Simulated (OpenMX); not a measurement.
HfTe2 under changes of volume

One of the cells (33.005 Å³/atom); the others are scaled copies at fixed shape and fractional positions:

```
CELL_PARAMETERS angstrom
4.01884 0.00000 0.00000
-2.00942 3.48042 0.00000
0.00000 0.00000 7.07894
ATOMIC_POSITIONS crystal
Hf 0.00000 0.00000 0.00000
Te 0.66667 0.33333 0.75270
Te 0.33333 0.66667 0.24730
```

The cell is a database's computed one.

| Item | Value |
| --- | --- |
| Program | OpenMX 3.8.5 |
| Functional | PBE |
| Potentials or basis | OpenMX 2013 PBE set, Hf7.0-s3p2d2f1, Te7.0-s3p2d2f1, fixed grid of 40 × 40 × 80 points |
| k mesh | 9 × 9 × 5 |
| Occupations | fermi-dirac, width 0.05 eV |
| Spin | no spin polarisation |

```tsv
volume (Å³/atom)	energy over the lowest point (meV/atom)	largest force (eV/Å)
30.416	41.83	1.069
31.063	22.63	0.835
31.711	?	?
33.005	0.00	0.173
33.652	2.24	0.042
34.299	8.71	0.254
```

Task: What does the run at 31.711 Å³/atom give?

Result: Energy over the lowest point 9.53 meV/atom; largest force 0.551 eV/Å.

Worked out: A Birch-Murnaghan fit of order 3 (a polynomial in V^(-2/3)) to the other rows has its minimum at 33.00 Å³/atom with B0 = V·E''(V) = 58 GPa and B' = 4.1 at fixed shape and positions, which overstates the stiffness. It gives 9.64 meV/atom at 31.711 Å³/atom, against the run's 9.53.

Energies are extrapolated to zero smearing.

Caveats: the real-space grid is coarse for these elements, which adds noise of up to some 20 meV/atom to energies and shifts forces, pressures and volumes; this functional lacks dispersion, which binds the layers, so the pressure and a relaxed spacing across them are unreliable; the basis of atomic orbitals isn't converged, which shifts pressures, moduli and gaps.

Cost: 6 timed runs behind this (PBE single point; inputs of 3 atoms) took 2.1 to 2.3 min of wall time each (median 2.2 min), on one thread of Arm Neoverse V1. Launch command: `openmx HfTe2.dat -nt 1 > HfTe2.std`. The hosts were shared with other jobs, which can slow a run.
